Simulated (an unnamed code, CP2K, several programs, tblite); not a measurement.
Energy against volume for Rb3Sb (Fm-3m) from a database of computed structures, at fixed shape and fractional coordinates, computed by several methods (PBE and r2SCAN, where shown, with plane waves in the unnamed code); the cell shown is that of r2SCAN. It is cubic, Fm-3m (No. 225); conventional cell a = 8.836 Å, 43.11 Å³ an atom. Rb is surrounded by 8 Rb at 3.83 Å and 6 Sb at 4.42 Å; Rb is surrounded by 4 Rb at 3.83 Å and 4 Sb at 3.83 Å; Sb is surrounded by 14 Rb at 3.83–4.42 Å. Spin-unpolarised throughout; all numbers are computed. Energies count from each curve's lowest point; fits are third-order Birch-Murnaghan.

```cif
data_structure
_symmetry_space_group_name_H-M 'Fm-3m'
_symmetry_Int_Tables_number 225
_cell_length_a 8.8359
_cell_length_b 8.8359
_cell_length_c 8.8359
_cell_angle_alpha 90.000
_cell_angle_beta 90.000
_cell_angle_gamma 90.000
_cell_volume 689.84
loop_
_atom_site_label
_atom_site_type_symbol
_atom_site_symmetry_multiplicity
_atom_site_Wyckoff_symbol
_atom_site_fract_x
_atom_site_fract_y
_atom_site_fract_z
_atom_site_occupancy
Rb1 Rb 4 a 0.00000 0.00000 0.00000 1
Rb2 Rb 8 c 0.25000 0.25000 0.75000 1
Sb1 Sb 4 b 0.50000 0.00000 0.00000 1
```

light PBE (260 eV, its own mesh), on the shape of the cell shown:
```csv
V (Å³/atom),E (meV/atom)
39.666,48.69
41.390,26.99
43.115,0.00
44.839,21.00
46.564,18.44
48.288,35.80
```
The points scatter about a smooth fit, as a low cutoff and a light mesh can make them, so no fit is quoted.

**Question.** PBE/DZVP (CP2K), on the shape of the cell shown, gives
```
V (Å³/atom)  E (meV/atom)
     37.941         61.89
     40.528         24.36
     43.115          5.35
     45.702          0.00
     48.288          4.73
```
What equilibrium volume and bulk modulus follow?

**Answer.** V₀ = 45.65 Å³ an atom and B₀ = 11 GPa.

r2SCAN, on the shape of its own relaxed cell:
```
V (Å³/atom)  E (meV/atom)
     40.528          7.44
     41.821          1.85
     43.115          0.00
     44.408          1.32
     45.702          5.33
```
V₀ = 43.19 Å³ an atom and B₀ = 13 GPa.

PBE, on the shape of its own relaxed cell:
```tsv
V (Å³/atom)	E (meV/atom)
42.260	6.46
43.609	1.58
44.958	0.00
46.306	1.22
47.655	4.84
```
V₀ = 45.01 Å³ an atom and B₀ = 11 GPa.

GFN2-xTB (tblite), on the shape of the cell shown, as a cluster of 16 atoms at the zone centre:
```
V (Å³/atom)  E (meV/atom)
     37.941        359.41
     40.528        205.44
     43.115        105.28
     45.702         40.71
     48.288          0.00
```
The lowest point is an end point, so the minimum isn't bracketed.

Wall times, where recorded: PBE single point in the unnamed code (11 runs, 4 atoms), 0.21 to 0.52 s each on 2 threads; r2SCAN single point in the unnamed code (5 runs, 4 atoms), 1.3 to 1.4 s each on 2 threads. They ran on AMD EPYC 9R45 (Zen 5). The times give a sense of scale, and aren't a controlled comparison. The hosts were shared, so the times are rough. The unnamed code was a development build.
